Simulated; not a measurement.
Calculated with an electronic-structure code: Cu$_{2}$As, settings compared

input.yaml:

```yaml
crystal:
  lattice:
    - [3.771543, 0.0, 0.0]
    - [0.0, 3.771543, 0.0]
    - [0.0, 0.0, 5.916185]
  atoms:
    - { symbol: As, position: [0.0, 0.5, 0.709] }
    - { symbol: As, position: [0.5, 0.0, 0.291] }
    - { symbol: Cu, position: [0.0, 0.0, 0.0] }
    - { symbol: Cu, position: [0.5, 0.5, 0.0] }
    - { symbol: Cu, position: [0.0, 0.5, 0.303] }
    - { symbol: Cu, position: [0.5, 0.0, 0.697] }
  symmetry: { tolerance: 0.0003 }
kpoints:
  mp_grid: { grid: [5, 5, 3], shift: [0, 0, 0] }
magnetization:
  spin_polarized: false
scf:
  occupations: { method: fermi_dirac }
hamiltonian:
  pseudopotentials: { kind: paw }
  xc: pbe
basis:
  ecutwfc: 420
output:
  forces: true
  stress: true
  eigenvalues: true
```

Run with:

```bash
dft run input.yaml --threads 1 --pin off --max-ram 2560MiB --backend cpu --events-out ev --progress --plain --runs-dir out
```

Origin of the cell: a database entry, scaled a little.

The smearing width isn't typed, so it takes its default of 0.1 eV.

Output of this run (shortened):

```
Pseudopotentials: kind: paw
Pseudopotential: As, paw, valence charge 15, recommended cutoff 420 eV (normal), As.paw
Pseudopotential: Cu, paw, valence charge 19, recommended cutoff 420 eV (normal), Cu.paw
Functional definition: PBE
  exchange = pbe_x(kappa = kappa, mu = beta*pi^2/3)
  correlation = pbe_c(beta = beta)
Crystal: 6 atoms, lattice volume = 84.155 Å³
Basis set: ecut = 420 eV, 1643 PW (Γ), exchange–correlation on 54×54×80 points (8 copies of the dense FFT grid, shifted against one another)
Bands: 64, of which v1, the nominal top of the filled ones, is band 53 counted from 1 (52 counted from 0)
Symmetry: 16 space group operations
Space group: P4/nmm (ITA 129), of the structure as read, at distance tolerance 1.3e-3 Å
k-points: 12 of 75
[… 4 lines left out …]
Initial density: superposition of atomic densities (neutral atoms: chi_scale 0, normalization atom), corrected by the library's trained network
Functional: x = pbe(κ = 0.804, μ = 0.219515), c = pbe(β = 0.066725)
SCF iter   1: F=—  HF=-36212.884795 eV  Δρ=2.81e-3  dr2=3.83e-3  defer=15
SCF iter   2: F=—  HF=-36212.884090 eV  Δρ=1.28e-3  dr2=9.05e-4  defer=15
SCF iter   3: F=—  HF=-36212.884160 eV  Δρ=1.27e-3  dr2=9.40e-4  defer=15
SCF iter   4: F=—  HF=-36212.883974 eV  Δρ=2.23e-4  dr2=4.93e-5  defer=15
SCF iter   5: F=—  HF=-36212.883934 eV  Δρ=1.12e-4  dr2=6.53e-6  defer=11
SCF iter   6: F=—  HF=-36212.883934 eV  Δρ=4.06e-5  dr2=8.85e-7  defer=11
SCF iter   7: F=—  HF=-36212.883934 eV  Δρ=1.93e-5  dr2=2.16e-7  defer=11
SCF iter   8: F=-36212.883934 eV  HF=-36212.883934 eV  Δρ=2.83e-6  dr2=5.11e-9
SCF 1 converged in 8 iterations: F = -36212.883934 eV  dr2 = 5.11e-9
SCF converged after 8 iterations
Free energy (F): -36212.883934 eV
Harris-Foulkes:  -36212.883934 eV  (|F-HF|=2.80e-9)
Internal energy: -36212.820880 eV  (E = F + TS)
E sigma→0 (E₀):  -36212.852407 eV
Entropy (-TS):   -0.063053 eV (-10.509 meV/atom)
Fermi energy:    15.292349 eV
--- Per-component energies (eV) ---
  E_band       = -1904.579922
  E_kinetic    = 1407.021793
  E_local      = -20924.092525  (includes V_loc(G=0)·N_el)
  E_nonlocal   = 232.379587
  E_hartree    = 9682.564764
  E_xc         = -516.419563
  E_vxc        = -620.679650  (∫ρ·V_xc dr)
  E_paw        = -10333.484210  (= ΣΔE_a)
  E_vpaw       = -1364.342919  (= ΣTr[D̂ρ^β])
  E_aug_tail   = 0.001002  (compensation charges beyond the density's cutoff)
  E_ewald      = -15760.791727
  E_smearing   = -0.063053  (= −TS)
  Σ components = -36212.883934   (vs F -36212.883934, Δ=0.00e0)
--- Forces (eV/Å), atoms counted from 1 ---
  atom   1  As    -0.000000     0.000000     0.174909
  atom   2  As     0.000000     0.000000    -0.174909
  atom   3  Cu    -0.000000     0.000000     0.000000
  atom   4  Cu     0.000000     0.000000    -0.000000
  atom   5  Cu     0.000000     0.000000    -0.191541
  atom   6  Cu    -0.000000     0.000000     0.191541
  max |Σ_I F_I| component: 2.78e-17 eV/Å
--- Stress (GPa, compression-positive) ---
        3.163022       0.000000      -0.000000
        0.000000       3.163022      -0.000000
       -0.000000      -0.000000       3.337650
  P = ⅓ Tr σ = 3.2212 GPa (32.212 kbar)
```

The same input was run again with these changes:

1. `hamiltonian.hubbard` default → { sites: [{ species: Cu, l: d, u_eff: 6.0 }], double_counting: fll }
2. `scf.algorithm` default → density_mixing
3. `scf.initial_density.chi_scale` default → 0.3; `crystal.symmetry` { tolerance: 0.0003 } → { detect: false }; `kpoints.mp_grid.shift` [0, 0, 0] → [0.5, 0.5, 0.5]

| run | end | SCF iterations | P (GPa) | max force component (eV/Å) | moment (μB) | ΔE(σ→0) (meV/atom) |
| --- | --- | --- | --- | --- | --- | --- |
| base | converged | 8 | 3.22 | 0.192 | – | 0 |
| 1 | converged | 13 | 5.74 | 0.215 | – | – |
| 2 | converged | 8 | 3.22 | 0.192 | – | 0.00 |
| 3 | converged | 10 | 3.29 | 0.184 | – | 17.64 |

Energies are compared only where functional, datasets, charge and starting cell are the same.

Caveats of the base run: no moments, though an odd count or open d shells may carry them; the k mesh is coarse if the cell is a metal.

The base run ran for 4.4 s on 1 thread of Arm Neoverse V1, on a shared host, peak memory 0.37 GiB, from the program's own first density.
